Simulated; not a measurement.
The cell is COD entry 9008771, as deposited and not checked against the literature; nothing was relaxed.

Input and log of a run on YbN: DFT, PBE, PAW with the program's default frozen-core files, scalar-relativistic.

```yaml
crystal:
  lattice:
    - [0.0, 2.3926, 2.3926]
    - [2.3926, 0.0, 2.3926]
    - [2.3926, 2.3926, 0.0]
  atoms:
    - { symbol: Yb, position: [0.0, 0.0, 0.0] }
    - { symbol: "N", position: [0.5, 0.5, 0.5] }
kpoints:
  mp_grid: { grid: [12, 12, 12] }
  band_path:
    path:
      - [0.0, 0.0, 0.0]
      - [0.5, 0.0, 0.5]
      - [0.625, 0.25, 0.625]
      - [0.375, 0.375, 0.75]
      - [0.0, 0.0, 0.0]
      - [0.5, 0.5, 0.5]
      - [0.5, 0.25, 0.75]
      - [0.5, 0.0, 0.5]
    npoints: 8
scf:
  occupations: { method: fermi_dirac, width: 0.05 }
hamiltonian:
  xc: pbe
  pseudopotentials: { kind: paw }
output:
  forces: true
  stress: true
  eigenvalues: true
  efg: { contact_densities: true }
  populations: true
  bader: true
  dos: { projected: true, de: 0.2, e_range: [-14, 8] }
```

What the program printed:

```
Yb: projections on atomic orbitals take those of the free atom [Kr 4d10] 4f14 5s2 5p6 5d0 6s2, of charge +0.00 (hamiltonian.pseudopotentials.projection_atoms); the dataset's partial waves leave at most 1.5e-4 of an orbital's norm unspanned inside its sphere
Yb: output.efg is read without spin–orbit coupling, which moves field gradients at and beside such atoms by some per cent and up to a factor of two; PAW files take it under magnetization.noncollinear and magnetization.spin_orbit
Engine: dft
Pseudopotentials: kind: paw
Pseudopotential: Yb, paw, valence charge 24, recommended cutoff 420 eV (normal)
Pseudopotential: N, paw, valence charge 5, recommended cutoff 420 eV (normal)
Functional definition: PBE
  parameter kappa = 0.804
  parameter beta = 0.06672455060314922
  exchange = pbe_x(kappa = kappa, mu = beta*pi^2/3)
  correlation = pbe_c(beta = beta)
Crystal: 2 atoms, lattice volume = 27.393 Å³
Basis set: ecut = 420 eV, 531 PW (Γ), exchange–correlation on 48×48×48 points (8 copies of the dense FFT grid, shifted against one another)
Bands: 19, of which v1, the nominal top of the filled ones, is band 15 counted from 1 (14 counted from 0)
Symmetry: 48 space group operations
Space group: Fm-3m (ITA 225), of the structure as read, at distance tolerance 3.0e-5 Å
k-points: 72 of 1728
Non-local potential: Yb, projectors of the file, l = 0: 3, l = 1: 2, l = 2: 2, l = 3: 3
Non-local potential: N, projectors of the file, l = 0: 2, l = 1: 2, l = 2: 1
PAW form: soft (Blöchl's): semilocal exchange-correlation on the pseudo side does not see the compensation charge
PAW one-centre angular grid: Yb, 590 points (default); XC on 64 Gauss nodes
PAW one-centre angular grid: N, 110 points (default); XC on 64 Gauss nodes
Initial density: superposition of atomic densities (neutral atoms: chi_scale 0, normalization atom), corrected by the library's trained network
Initial wavefunctions: pseudopotential atomic-orbital guess
Functional: x = pbe(κ = 0.804, μ = 0.2195149727645171), c = pbe(β = 0.06672455060314922)
SCF iter   1: F=—  HF=-14181.377432 eV  |F-HF|=—  |Δ(HF+E_count)|=         —  Δρ=3.37e-3  dr2=2.78e-3  ethr=1.77e-3  ⟨swp⟩=6.0  Hψ=7218  notcnv=0
preconditioner: auto → Kerker (q_TF=auto, 2.754 Å⁻¹)  [metal: Δε(μ)=0.024 eV  Ē_g=12.771 eV  σ=0.050 eV  W_gap=0.12  n_scr=14 (ndim 8)  ℏωp=36.9 eV  f_vac=0.000  D(μ)=3.12/eV (n_scr^D=50)]
SCF iter   2: F=—  HF=-14181.375012 eV  |F-HF|=—  |Δ(HF+E_count)|=   2.42e-3  Δρ=2.05e-3  dr2=1.08e-3  ethr=9.59e-6  ⟨swp⟩=2.2  Hψ=2809  notcnv=0
SCF iter   3: F=—  HF=-14181.374452 eV  |F-HF|=—  |Δ(HF+E_count)|=   5.59e-4  Δρ=3.51e-4  dr2=1.68e-5  ethr=3.71e-6  ⟨swp⟩=2.1  Hψ=2305  notcnv=0
SCF iter   4: F=—  HF=-14181.374433 eV  |F-HF|=—  |Δ(HF+E_count)|=   1.92e-5  Δρ=1.23e-4  dr2=3.56e-6  ethr=5.80e-8  ⟨swp⟩=2.1  Hψ=2419  notcnv=0
SCF iter   5: F=—  HF=-14181.374433 eV  |F-HF|=—  |Δ(HF+E_count)|=   4.63e-7  Δρ=5.91e-5  dr2=9.29e-7  ethr=1.23e-8  ⟨swp⟩=2.9  Hψ=2938  notcnv=0
SCF iter   6: F=—  HF=-14181.374432 eV  |F-HF|=—  |Δ(HF+E_count)|=   3.70e-7  Δρ=3.77e-5  dr2=3.40e-7  ethr=3.20e-9  ⟨swp⟩=2.3  Hψ=2173  notcnv=0
SCF iter   7: F=-14181.374432 eV  HF=-14181.374432 eV  |F-HF|=5.35e-8  |Δ(HF+E_count)|=   3.31e-7  Δρ=9.32e-6  dr2=1.96e-8  ethr=3.45e-10  ⟨swp⟩=4.5  Hψ=7408  notcnv=0
SCF 1 converged in 7 iterations: F = -14181.374432 eV  dr2 = 1.96e-8
  greatest PAW one-centre occupation: 0.997 electrons in one spin orbital (limit 2), on the Yb atom at site 0 (counted from 0), in its partial waves of l = 0
NSCF: frozen V_eff on 57 k-points
SCF converged after 7 iterations
Free energy (F): -14181.374432 eV
Harris-Foulkes:  -14181.374432 eV  (|F-HF|=5.35e-8)
Internal energy: -14181.346870 eV  (E = F + TS)
E sigma→0 (E₀):  -14181.360651 eV
Entropy (-TS):   -0.027562 eV (-13.781 meV/atom)
Fermi energy:    15.699048 eV
--- Per-component energies (eV) ---
  E_band       = 172.784243
  E_kinetic    = 500.200515
  E_local      = -5293.469762  (includes V_loc(G=0)·N_el)
  E_nonlocal   = 560.768863
  E_hartree    = 2283.722401
  E_xc         = -231.523256
  E_vxc        = -290.454585  (∫ρ·V_xc dr)
  E_paw        = -7461.603533  (= ΣΔE_a)
  E_vpaw       = 128.306242  (= ΣTr[D̂ρ^β])
  E_aug_tail   = 0.000097  (compensation charges beyond the density's cutoff)
  E_ewald      = -4539.442195
  E_smearing   = -0.027562  (= −TS)
  E_closure    = -0.000000  (closes the sum)
  Σ components = -14181.374432   (vs F -14181.374432, Δ=0.00e0)
--- Forces (eV/Å), atoms counted from 1 ---
  atom   1  Yb    -0.00000000     0.00000000    -0.00000000
  atom   2  N      0.00000000    -0.00000000    -0.00000000
  max |Σ_I F_I| component: 2.05e-29 eV/Å
--- Stress (GPa, compression-positive) ---
        1.296646       0.000000      -0.000000
       -0.000000       1.296646       0.000000
       -0.000000      -0.000000       1.296646
  P = ⅓ Tr σ = 1.2966 GPa (12.966 kbar)
--- PAW observables at the nuclei: V_zz in 10²¹ V/m², potentials from the cell's mean, atoms counted from 1 ---
  atom   1  Yb V_zz =    +0.000000   η = 0.0000   by run symmetry: forbidden
            electrostatic potential = -13564.029081 V   contact ρ = 6429069.060920 e/Å³
  atom   2  N  V_zz =    -0.000000   η = 0.0000   by run symmetry: forbidden
            electrostatic potential = -523.992119 V   contact ρ = 1416.112214 e/Å³
--- Band table (eV; the first three rows and the last of 72) ---
  k-point 0: bands = ["-35.0640", "-6.8530", "-6.8530", "-6.8530", "2.1623", "14.2759", "14.2759", "14.2759", "15.1387", "15.3132", "15.3132", "15.3132", "16.6416", "16.6416", "16.6416", "19.7362", "19.8682", "19.8682", "19.8682"]
  k-point 1: bands = ["-35.0601", "-6.9315", "-6.8585", "-6.8585", "2.2961", "14.1094", "14.2405", "14.2405", "15.1422", "15.3006", "15.3006", "15.3135", "16.2947", "16.4358", "16.4358", "19.8692", "20.0700", "20.0700", "20.2579"]
  k-point 2: bands = ["-35.0494", "-7.1372", "-6.8733", "-6.8733", "2.6592", "13.5732", "14.1263", "14.1263", "15.1517", "15.2691", "15.2691", "15.3146", "15.7717", "16.0045", "16.0045", "19.9990", "20.6201", "20.6201", "21.3054"]
  k-point 71: bands = ["-34.9862", "-7.4084", "-7.4084", "-7.2234", "3.3998", "13.1497", "13.9583", "13.9583", "15.1919", "15.1919", "15.2129", "15.2129", "15.2376", "15.3325", "15.4546", "20.6954", "20.6954", "24.7434", "25.6900"]
--- Löwdin populations: 2 sites ---
  site symbol       q [e]
     0     Yb     23.5617
     1      N      5.4045
  spilling = 0.001166 (of n_electrons = 29.000000)
--- Bader charges: 2 sites ---
  site symbol  charge [e]  shift [e]
     0     Yb      1.6729     0.0001
     1      N     -1.6729     0.0001
  estimated error of the sums over rays = 5.7e-4 e
```

Where the f shell is localised, expect the real compound to differ from this run without U.

Timing: the run behind this (2 atoms in its input) took 12 s of wall time on one thread (processor not recorded). The program was a development build.
